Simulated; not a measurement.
# Vacancy hop by nudged elastic band: TaP

input.yaml:

```yaml
crystal:
  lattice:
    - [0.0, 6.59914, 0.0]
    - [6.59914, 0.0, 0.0]
    - [1.649785, 1.649785, -5.642958]
  atoms:
    - { symbol: Ta, position: [0.00061229, -0.00307748, 0.00718099] }
    - { symbol: Ta, position: [0.37079146, 0.12508158, 0.4972344] }
    - { symbol: P, position: [0.24488685, 0.25520832, -0.00288161] }
    - { symbol: P, position: [0.12171086, 0.37574765, 0.49833054] }
    - { symbol: Ta, position: [0.00288761, 0.50370262, -0.00202643] }
    - { symbol: Ta, position: [0.37748661, 0.62423901, 0.50185991] }
    - { symbol: P, position: [0.25243367, 0.74357663, 0.00361531] }
    - { symbol: P, position: [0.12611657, 0.87998872, 0.50033912] }
    - { symbol: Ta, position: [0.49173326, -0.00574347, 0.00695736] }
    - { symbol: P, position: [0.75087593, 0.24934969, -0.00540849] }
    - { symbol: P, position: [0.62896655, 0.374415, 0.49803183] }
    - { symbol: Ta, position: [0.49780812, 0.50053207, 0.00272071] }
    - { symbol: Ta, position: [0.86639085, 0.62960215, 0.5001819] }
    - { symbol: P, position: [0.74734572, 0.75384802, 0.00102989] }
    - { symbol: P, position: [0.62334159, 0.87419358, 0.49985281] }
kpoints:
  mp_grid: { grid: [2, 2, 3] }
magnetization:
  spin_polarized: false
scf:
  occupations: { method: fermi_dirac, width: 0.1 }
hamiltonian:
  pseudopotentials: { kind: paw }
  xc: pbe
basis:
  ecutwfc: 420
neb:
  images: 3
  relax_end_points: true
  climbing: true
  f_tol: 0.1
  max_iterations: 40
  order_check: false
  final_atoms:
    - { symbol: Ta, position: [0.00061229, -0.00307748, 0.00718099] }
    - { symbol: Ta, position: [-0.11997359, 0.1238885, 0.50077131] }
    - { symbol: P, position: [0.24488685, 0.25520832, -0.00288161] }
    - { symbol: P, position: [0.12171086, 0.37574765, 0.49833054] }
    - { symbol: Ta, position: [0.00288761, 0.50370262, -0.00202643] }
    - { symbol: Ta, position: [0.37748661, 0.62423901, 0.50185991] }
    - { symbol: P, position: [0.25243367, 0.74357663, 0.00361531] }
    - { symbol: P, position: [0.12611657, 0.87998872, 0.50033912] }
    - { symbol: Ta, position: [0.49173326, -0.00574347, 0.00695736] }
    - { symbol: P, position: [0.75087593, 0.24934969, -0.00540849] }
    - { symbol: P, position: [0.62896655, 0.374415, 0.49803183] }
    - { symbol: Ta, position: [0.49780812, 0.50053207, 0.00272071] }
    - { symbol: Ta, position: [0.86639085, 0.62960215, 0.5001819] }
    - { symbol: P, position: [0.74734572, 0.75384802, 0.00102989] }
    - { symbol: P, position: [0.62334159, 0.87419358, 0.49985281] }
```

Launch command:

```bash
dft run input.yaml --threads 4 --pin off --max-ram 8192MiB --backend cpu --events-out ev --progress --plain --runs-dir out
```

Origin of the cell: a database entry, scaled a little.

The cell is 2×2×1 cells of TaP with one Ta taken out; atom 2 (Ta) hops into the empty site, 3.23 Å away before the end points are relaxed. All atoms were shaken by about 0.02 Å first.

Output (shortened):

```
Warning: neb: disabling space-group detection — the band's intermediate images generally break the endpoint symmetry, so no spatial operation reduces the k-mesh or symmetrises the density, ex […]
Pseudopotentials: kind: paw
Pseudopotential: Ta, paw, valence charge 13, recommended cutoff 420 eV (normal), Ta.paw
Pseudopotential: P, paw, valence charge 5, recommended cutoff 420 eV (normal), P.paw
Functional definition: PBE
  exchange = pbe_x(kappa = kappa, mu = beta*pi^2/3)
  correlation = pbe_c(beta = beta)
parallel-image band execution: 2 concurrent image workers
NEB image 0
Crystal: 15 atoms, lattice volume = 245.743 Å³
Basis set: ecut = 420 eV, 4779 PW (Γ), exchange–correlation on 90×90×90 points (8 copies of the dense FFT grid, shifted against one another)
Bands: 81, of which v1, the nominal top of the filled ones, is band 66 counted from 1 (65 counted from 0)
[… 6 lines left out …]
Initial density: superposition of atomic densities (neutral atoms: chi_scale 0, normalization atom), corrected by the library's trained network
Functional: x = pbe(κ = 0.804, μ = 0.219515), c = pbe(β = 0.066725)
SCF iter   1: F=—  HF=-75570.151186 eV  Δρ=7.17e-3  dr2=2.34e-1
SCF iter   2: F=—  HF=-75570.124814 eV  Δρ=4.04e-3  dr2=7.67e-2
SCF iter   3: F=—  HF=-75570.113337 eV  Δρ=6.77e-4  dr2=2.58e-3
[… 2 lines left out …]
SCF iter   6: F=—  HF=-75570.113003 eV  Δρ=3.02e-5  dr2=4.46e-6
SCF iter   7: F=—  HF=-75570.113007 eV  Δρ=8.83e-6  dr2=2.89e-7
SCF iter   8: F=-75570.113008 eV  HF=-75570.113008 eV  Δρ=1.96e-6  dr2=1.37e-8
NEB iter   1: max|band force component| = 2.039e1 eV/Å  barrier→ = 12.2792 eV  barrier← = 12.2792 eV  Δτ_max = 0.2000 Å  (46 SCF iters)
NEB iter   2: max|band force component| = 6.376e0 eV/Å  barrier→ = 5.3979 eV  barrier← = 5.3979 eV  Δτ_max = 0.0854 Å  (26 SCF iters)
NEB iter   3: max|band force component| = 2.938e0 eV/Å  barrier→ = 4.3916 eV  barrier← = 4.3917 eV  Δτ_max = 0.0860 Å  (22 SCF iters)
NEB iter   4: max|band force component| = 6.282e-1 eV/Å  barrier→ = 4.0449 eV  barrier← = 4.0449 eV  Δτ_max = 0.0786 Å  (21 SCF iters)
NEB iter   5: max|band force component| = 5.684e-1 eV/Å  barrier→ = 3.9655 eV  barrier← = 3.9655 eV  Δτ_max = 0.1992 Å  (19 SCF iters)
NEB iter   6: max|band force component| = 9.166e-1 eV/Å  barrier→ = 3.9130 eV  barrier← = 3.9130 eV  Δτ_max = 0.0388 Å  (21 SCF iters)
NEB iter   7: max|band force component| = 3.199e-1 eV/Å  barrier→ = 3.8663 eV  barrier← = 3.8663 eV  CI = image 2  Δτ_max = 0.0610 Å  (18 SCF iters)
NEB iter   8: max|band force component| = 1.426e-1 eV/Å  barrier→ = 3.8419 eV  barrier← = 3.8419 eV  CI = image 2  Δτ_max = 0.0993 Å  (18 SCF iters)
NEB iter   9: max|band force component| = 2.614e-1 eV/Å  barrier→ = 3.8506 eV  barrier← = 3.8506 eV  CI = image 2  Δτ_max = 0.0499 Å  (19 SCF iters)
NEB iter  10: max|band force component| = 1.846e-1 eV/Å  barrier→ = 3.8406 eV  barrier← = 3.8406 eV  CI = image 2  Δτ_max = 0.0813 Å  (19 SCF iters)
NEB iter  11: max|band force component| = 1.117e-1 eV/Å  barrier→ = 3.8443 eV  barrier← = 3.8443 eV  CI = image 2  Δτ_max = 0.0378 Å  (19 SCF iters)
NEB iter  12: max|band force component| = 6.677e-2 eV/Å  barrier→ = 3.8445 eV  barrier← = 3.8445 eV  CI = image 2  Δτ_max = 0.0000 Å  (19 SCF iters)
--- NEB band (5 images, 12 band iterations, 267 SCF iterations, 167 more in tests of the images' electronic states and relaxations of end points) ---
  forward barrier  = 3.844473 eV
  backward barrier = 3.844486 eV
  lagrangian_above_aufbau_ev (what the smearing adds, to first order; not taken off the barriers): saddle image -0.129110 eV, end points -0.126426 and -0.126445 eV
  climbing image's point = of an order that was not read
  energies are F+E_penalty+E_count in eV, relative to image 0
  image     s (Å)  Δ vs image 0  max|band force component| (eV/Å)
      0    0.0000      0.000000                                 —
      1    1.0652      3.028562                          3.867e-2
  *   2    2.1301      3.844473                          6.677e-2
      3    3.0094      2.202288                          5.201e-2
      4    3.8887     -0.000014                                 —
```

The converged band:

```
image  path over all atoms (Å)  ΔF (eV)  Ta x      y  z (Å)
    0                     0.00    0.000  1.66   3.28  -3.31
    1                     1.07    3.029  1.92   2.44  -3.42
    2                     2.13    3.844  2.07   1.45  -3.63
    3                     3.01    2.202  1.87   0.64  -3.40
    4                     3.89    0.000  1.66  -0.01  -3.31
```

Relaxed start, forces in eV/Å:

```xyz
15
Lattice="0.000 6.599 0.000 6.599 0.000 0.000 1.650 1.650 -5.643" Properties=species:S:1:pos:R:3:forces:R:3 pbc="T T T" image=0
Ta   -0.043   -0.022   -0.543    0.004   -0.003    0.005
Ta    1.655    3.283   -3.305    0.004   -0.001   -0.002
P     1.632    1.593    0.413   -0.001    0.000    0.003
P     3.271    1.640   -2.371    0.001    0.003   -0.004
Ta    3.347   -0.049   -0.515   -0.003   -0.006    0.003
Ta    4.956    3.282   -3.313    0.002    0.008    0.000
P     4.971    1.674    0.430    0.001    0.002    0.004
P     6.657    1.624   -2.416   -0.005   -0.002   -0.001
Ta    0.025    3.307   -0.537    0.003    0.000   -0.003
P     1.621    4.990    0.508   -0.002    0.000   -0.007
P     3.265    4.944   -2.425    0.004    0.000    0.002
Ta    3.261    3.338   -0.504   -0.003   -0.003   -0.001
Ta    4.945    6.592   -3.318   -0.001   -0.002    0.002
P     4.975    4.913    0.529   -0.002   -0.001    0.001
P     6.653    4.954   -2.423   -0.001    0.005   -0.004
```

Highest image (2), forces in eV/Å:

```xyz
15
Lattice="0.000 6.599 0.000 6.599 0.000 0.000 1.650 1.650 -5.643" Properties=species:S:1:pos:R:3:forces:R:3 pbc="T T T" image=2
Ta   -0.099    0.005   -0.691    0.005   -0.014    0.001
Ta    2.071    1.448   -3.627   -0.025    0.077    0.042
P     1.467    1.617    0.474   -0.022   -0.043    0.009
P     3.770    1.666   -2.051    0.001    0.010    0.035
Ta    3.249   -0.005   -0.426    0.001   -0.008    0.002
Ta    4.818    3.396   -3.338    0.017   -0.016    0.001
P     5.023    1.628    0.626   -0.009    0.007    0.000
P     6.544    1.721   -2.506   -0.018   -0.021   -0.010
Ta   -0.115    3.315   -0.610   -0.013    0.006    0.018
P     1.521    4.921    0.393    0.031   -0.012   -0.033
P     3.153    4.972   -2.324    0.006    0.018   -0.023
Ta    3.268    3.326   -0.387    0.027   -0.008   -0.021
Ta    4.888    6.535   -3.338   -0.014   -0.008   -0.008
P     4.982    4.994    0.510    0.001    0.001   -0.009
P     6.653    4.909   -2.507    0.011    0.011   -0.004
```

Relaxed end, forces in eV/Å:

```xyz
15
Lattice="0.000 6.599 0.000 6.599 0.000 0.000 1.650 1.650 -5.643" Properties=species:S:1:pos:R:3:forces:R:3 pbc="T T T" image=4
Ta    0.025    0.012   -0.538    0.000    0.000    0.000
Ta    1.655   -0.012   -3.306   -0.002    0.001    0.001
P     1.621    1.695    0.505   -0.003    0.000    0.000
P     3.265    1.649   -2.426    0.001   -0.002   -0.001
Ta    3.261    0.043   -0.506    0.000   -0.001    0.002
Ta    4.945    3.296   -3.319    0.000   -0.002   -0.003
P     4.975    1.617    0.528    0.001   -0.001    0.000
P     6.653    1.660   -2.424    0.001    0.003   -0.002
Ta   -0.043    3.282   -0.544    0.001    0.000    0.002
P     1.631    4.897    0.412    0.001    0.000    0.000
P     3.271    4.944   -2.373    0.000    0.004    0.000
Ta    3.347    3.255   -0.516   -0.002    0.000   -0.001
Ta    4.956    6.587   -3.315    0.000    0.000    0.002
P     4.971    4.978    0.429    0.001    0.001   -0.003
P     6.656    4.928   -2.417    0.001   -0.002    0.001
```

Barrier of this path: 3.84 eV forwards, 3.84 eV backwards, after 12 band iterations.

Caveats: no moments, though an odd count or open d shells may carry them; no spin-orbit coupling, though heavy elements are present; the k mesh is coarse if the cell is a metal; a small cell with a neutral vacancy and no spin, whose shape can make like sites unlike; the cell is held at a rescaled volume, and strain moves barriers; the hop was drawn among near neighbours and need not be the easiest path; few images and a loose tolerance, and neither the top nor the ends were tested for their order.

The run took 2.6 min on 4 threads of Intel(R) Xeon(R) Platinum 8375C CPU @ 2.90GHz (Ice Lake), with other jobs on the host, peak memory 1.2 GiB, from the program's own first density.
